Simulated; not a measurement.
## Pressure against volume: ZnPt

```xyz
2
Lattice="2.8640 0.0000 0.0000 0.0000 2.8640 0.0000 0.0000 0.0000 3.5100" Properties=species:S:1:pos:R:3 pbc="T T T"
Zn    1.4320    1.4320    1.7550
Pt    0.0000    0.0000    0.0000
```

The cell is COD entry 1522602, as deposited and not checked against the literature; nothing was relaxed.

Spin–orbit coupling is left out, though it moves levels of the heavy atoms by tenths of an eV or more.

All numbers are computed: DFT, PBE, all-electron LAPW, scalar-relativistic; DFT, PBE, PAW with the program's default frozen-core files, scalar-relativistic.

For LAPW: a Γ-centred 11×11×9 k mesh, Fermi–Dirac smearing of 0.05 eV, basis error target 0.25 meV/atom, no spin polarisation. PAW takes a cutoff of 420 eV at this cell. The runs share mesh, smearing and spin set-up. Plane-wave (PAW) pressures include the program's estimate of the Pulay term.

The cell above is scaled evenly, with fractional coordinates and shape held.

| V/V(cell) | V (Å³/atom) | P, LAPW (GPa) | P, PAW (GPa) |
| --- | --- | --- | --- |
| 0.9405 | 13.539 | ? | ? |
| 0.9800 | 14.107 | 6.48 | 6.47 |
| 1.0000 | 14.395 | 2.50 | 2.49 |
| 1.0200 | 14.683 | -1.02 | -1.03 |
| 1.0600 | 15.259 | -6.89 | -6.90 |

(1) Fill in the row V/V(cell) = 0.9405.

(2) What do Birch–Murnaghan fits to the pressures give?

Answers

(1) P, LAPW (GPa) = 15.93, P, PAW (GPa) = 15.92.

(2) LAPW: V0 = 14.60 Å³/atom, B0 = 174 GPa, B0′ = 5.2; PAW: V0 = 14.60 Å³/atom, B0 = 174 GPa, B0′ = 5.2.

Run times: 10 timed runs behind this (inputs of 2 atoms) took 4.6 to 74 s of wall time each (median 32 s), on one thread (processor not recorded). Launch command: `dft run input.yaml --threads 1 --pin off --max-ram 2048MiB --backend cpu --events-out ev --progress --plain --runs-dir out`. The program was a development build.
